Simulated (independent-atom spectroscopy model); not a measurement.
# X-ray fluorescence of In₂Ag₂GeSe₆

Material: In₂Ag₂GeSe₆, density 5.397 g/cm³ (from a DFT-relaxed cell). Calculated with the Sherman equation for a thick sample under monochromatic light: primary fluorescence only, ideal detector. Only a fixed set of main lines is modelled (Kα, Kβ; from Sc Lℓ, Lη, Lα, Lβ1-4,6,15, Lγ1-3; from Gd Mα and Mβ, which are rough), and Siegbahn partners within 80 eV are merged at their weighted mean. Lines under 1 keV or 0.3 % are left out.

Input settings:

```yaml
task: "xrf"
elements: ["In", "Ag", "Ge", "Se"]
counts: [2, 2, 1, 6]
density: 5.397   # g/cm^3
photon_energy: 22.163   # keV
incidence_angle: 30   # deg
take_off_angle: 60   # deg
```

Conditions: 22.163 keV photons, incidence 30°, take-off 60° from the surface.

```csv
energy (keV),assignment,relative intensity,depth (μm)
9.876,"Ge Kα1,2",11.2,12
10.980,"Ge Kβ1,3",1.9,15
11.208,"Se Kα1,2",100.0,14
12.494,"Se Kβ1,3",17.7,16
12.652,Se Kβ2,0.99,17
```

The depth is the 1/e sampling depth of each line in this geometry.

No peak is listed for In, Ag: its lines are not excited, lie outside the range or fall under the cut.
